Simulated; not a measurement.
**NaGdSe2: the effect of functional**

NaGdSe2:

```
Gd Se Na
1.0
     2.09916    1.21195    6.95812
    -2.09916    1.21195    6.95812
     0.00000   -2.42391    6.95812
Gd Se Na
1 2 1
Direct
  0.00000 0.00000 0.00000
  0.25547 0.25547 0.25547
  0.74453 0.74453 0.74453
  0.50000 0.50000 0.50000
```

The cell comes from a database or a generator and needn't be the stable form of this composition.

The cell isn't the ideal one: volume scaled by 1.02.

Alike in all runs:

| Quantity | Value |
| --- | --- |
| Program | unnamed code |
| Task | single point |
| Potentials or basis | built-in PAW |
| k mesh | 8 × 8 × 8 |
| Occupations | fermi-dirac, width 0.05 eV |
| Spin | collinear spin, ferromagnetic start |
| Starting moments | [7.0, 0.0, 0.0, 0.0] μB |

One run gave: gap on the mesh 1.23 eV; pressure -2.4 GPa; largest force 0.30 eV/Å. Which functional did it use?
A. PBEsol
B. r2SCAN
C. LDA

A.

```csv
functional,cutoff,gap on the mesh (eV),pressure (GPa),largest force (eV/Å)
LDA,420 eV (not typed: the program's choice for these potentials),1.09,-4.1,0.39
PBEsol,420 eV (not typed: the program's choice for these potentials),1.23,-2.4,0.30
r2SCAN,500 eV (not typed: the program's choice for these potentials),1.96,-0.9,0.12
```

Caveats: spin-orbit coupling is left out, which moves the levels of the heavy elements; a cell with one magnetic atom can't hold antiferromagnetic order, which such compounds often take; without U or exact exchange the f levels are misplaced, which can shift volumes; the PAW data sets come from PBE, with cores solved anew for the run's functional, which leaves a small shift of forces and pressure; the magnetic or orbital state may not be the lowest (some runs).

A k mesh can miss the band edges.

Wall time of the runs with 4 atoms in the input: PBEsol single point, 38 s; LDA single point, 53 s; r2SCAN single point, 1.8 min. They ran on 2 threads of Intel Xeon at 2.5 GHz (Skylake/Cascade Lake). Launch command: `dft run input.yaml --threads 2 --pin off --max-ram 5632MiB --backend cpu --events-out ev --progress --plain --runs-dir out`. The times give a sense of scale, and aren't a controlled comparison. The hosts were shared, and the program was a development build.
